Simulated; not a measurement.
**LiAg₃Ir₂O₆: reading a single point**

```
CELL_PARAMETERS angstrom
2.63439 4.55954 0.00000
2.63439 -4.55954 0.00000
1.79346 0.00000 -6.22786
ATOMIC_POSITIONS crystal
Ir 0.33390 0.66610 0.00000
Ir 0.66610 0.33390 0.00000
Li 0.00000 0.00000 0.00000
O 0.40500 0.40500 0.81000
O 0.59500 0.59500 0.19000
O 0.72700 0.06300 0.83400
O 0.93700 0.27300 0.16600
O 0.27300 0.93700 0.16600
O 0.06300 0.72700 0.83400
Ag 0.83200 0.16800 0.50000
Ag 0.16800 0.83200 0.50000
Ag 0.50000 0.50000 0.50000
```

Single point with r2SCAN, no spin polarisation. Cutoff 500 eV, PAW datasets, 5×5×4 Γ-centred k mesh, fermi-dirac filling (width 0.0332 eV).

(1) Is the cell too large or too small?

(2) Which atom feels the largest force, and which way?

(3) Describe some of the short contacts.

(4) What is the formation energy?

(5) Which element gives electrons and which takes them?

(6) What happens at the Fermi level?

Origin: a database entry at a rescaled volume. Caveats: many states at the Fermi level without spin polarisation, so a magnetic state may lie lower; correlation that this level lacks may open a gap in such a compound; forces this large suggest misplaced atoms in the database entry; atoms or cell far from equilibrium.

Answers

(1) The pressure is -3.7 GPa (compression positive), so with the atoms held at these fractions the cell would first shrink; the forces are large, so a full relaxation may end otherwise. The principal stresses -8.8, -5.0, 2.6 GPa differ, so its shape would change too.

(2) The largest is on O4 (and as large on other atoms): 2.96 eV/Å, components (0.66, 0.00, -2.88). It makes 169° with the line to a nearest neighbour, Ag12 at 1.93 Å, pointing away from it.

(3) O–Ag at 1.93 Å: least valence density 0.90 e/Å³ and ELF 0.20 there. Ir–O at 2.02 Å: least valence density 0.84 e/Å³ and ELF 0.26 there. Li–O at 2.03 Å: least valence density 0.15 e/Å³ and ELF 0.03 there. These are pseudo-fields; inside the PAW spheres they differ from the all-electron ones.

(4) -0.72 eV an atom against the elements' usual phases (free molecules for gases, crystals otherwise, with no correction for O₂ or N₂), so it is bound against them; other compounds may still compete. Relaxing would lower it.

(5) Bader charges in e: Li +0.91, Ag +0.54 to +0.59, Ir +1.67, O -0.99. In the mean Ir gives up most and O takes most.

(6) It is a metal, with about 9 states/eV a cell as the mean within 0.25 eV of the Fermi level, mostly Ir d (57 %) and O p (32 %).

Time and hardware: the run behind this (12 atoms in its input) took 2 min of wall time on one thread of Intel Xeon 6975P-C (Granite Rapids). The command was `dft run input.yaml --threads 1 --pin off --max-ram 2560MiB --backend cpu --events-out ev --progress --plain --runs-dir out`. The host was shared with other jobs. The program was a development build.
